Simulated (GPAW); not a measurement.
Runs of GPAW 26.7.0 on NbRu. It takes space group Pm-3m (No. 221, cubic). The conventional cell has a = 3.184 Å, b = 3.184 Å, c = 3.184 Å, α = 90.00°, β = 90.00°, γ = 90.00°. Around Ru (site symmetry m-3m) lie 8 Nb at 2.76 Å. Nb (site symmetry m-3m) has 8 Ru at 2.76 Å as nearest neighbours. 

```csv
task,level,potentials or basis,series job,eigensolver,gap on the mesh (eV),pressure (GPa)
Fermi surface,revPBE,"the program's PAW data sets (release 1.2.1) made for this functional, pw",-,-,none,-0.5
Fermi surface,RPBE,"the program's PAW data sets (release 1.2.1) made for this functional, pw",-,-,none,0.6
Fermi surface,PBEsol,"PAW data sets generated in the run's folder for this functional, pw",-,-,none,-10.6
Fermi surface,BLYP,"PAW data sets generated in the run's folder for this functional, pw",-,davidson,none,5.5
Fermi surface,SCAN,"GPAW PAW data sets (gpaw-data 1.2.1), pw",-,-,none,(a)
Fermi surface,LDA,"the program's PAW data sets (release 1.2.1) made for this functional, pw",-,-,none,(b)
Fermi surface,AM05,"PAW data sets generated in the run's folder for this functional, pw",-,-,none,-11.6
```

Alike in all rows: no spin polarisation; cell as given; k mesh 8 × 8 × 8; cutoff (eV) 510; smearing fermi-dirac 0.05 eV.

Question: Fill in the values left out.

Answer: (a) -7.3; (b) -15.5.

Caveats: the cutoff is short for stress and forces, so pressures can be off by a GPa or more; the PAW data sets were made with another functional, which shifts forces and pressure a little (some runs).

A k mesh can miss the band edges, and the runs leave out spin-orbit coupling on Nb, Ru.

A gap of «none» marks a metal or a gap under the smearing width.

Runs at the PBE level aren't shown here.

Timing: 7 timed runs behind this took 32 s to 1.9 min of wall time each (median 36 s), on one thread of Arm Neoverse V2. The hosts were shared, so the times are rough.
